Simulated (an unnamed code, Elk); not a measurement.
# Li: Fourier components of the all-electron density

```yaml
crystal:
  lattice:
    - [0.00000, 2.20200, 2.20200]
    - [2.20200, 0.00000, 2.20200]
    - [2.20200, 2.20200, 0.00000]
  atoms:
    - { symbol: Li, position: [0.00000, 0.00000, 0.00000] }
```

The cell is COD entry 9008473, as deposited and not checked against the literature; nothing was relaxed.

The calculation used DFT, PBE, all-electron APW+lo, Dirac cores, scalar-relativistic bands in Elk 11.2.3 with local patches.

Numerical set-up: a Γ-centred 11×11×11 k mesh, Fermi–Dirac smearing of 0.0272 eV, R·Kmax = 8 on the mean sphere radius, lmax = 10, no spin polarisation; the unnamed code's LAPW agrees with Elk's plain run of this crystal in finding no gap (where the two part, Elk's levels and gaps are left out).

|F| is in electrons for the cell listed above (1 atom), for atoms at rest (no thermal factor, no anomalous dispersion); h k l refer to that cell's reciprocal vectors, one member of each set of equal d and |F|.

| h k l | count | d (Å) | sin θ/λ (1/Å) | F modulus (e) |
| --- | --- | --- | --- | --- |
| 1 0 0 | 8 | 2.5427 | 0.197 | 1.73 |
| 0 1 1 | 6 | 2.2020 | 0.227 | 1.66 |
| 1 -1 0 | 12 | 1.5570 | 0.321 | 1.45 |
| 1 -1 1 | 24 | 1.3279 | 0.377 | 1.32 |
| 0 0 2 | 8 | 1.2713 | 0.393 | ? |
| 2 2 0 | 6 | 1.1010 | 0.454 | 1.13 |
| 2 -1 0 | 24 | 1.0103 | 0.495 | 1.03 |
| 1 2 -1 | 24 | 0.9848 | 0.508 | 1.00 |
| 3 1 0 | 24 | 0.8990 | 0.556 | 0.90 |
| 1 -2 -2 | 32 | 0.8476 | 0.590 | 0.83 |
| 2 0 -2 | 12 | 0.7785 | 0.642 | ? |
| 1 -2 2 | 48 | 0.7444 | 0.672 | ? |

Question: Fill in the row 1 -2 2.

Answer: |F| = 0.69 e.

Question: Fill in the row 2 0 -2.

Answer: |F| = 0.74 e.

Question: Fill in the row 0 0 2.

Answer: |F| = 1.27 e.

Question: What is F(000)?

Answer: The number of electrons in the cell, 3.

Wall times: unnamed code, 2.4 s on one thread of AMD EPYC 7B13 (Zen 3). Some hosts were shared, so the times are rough. The unnamed code was a development build.
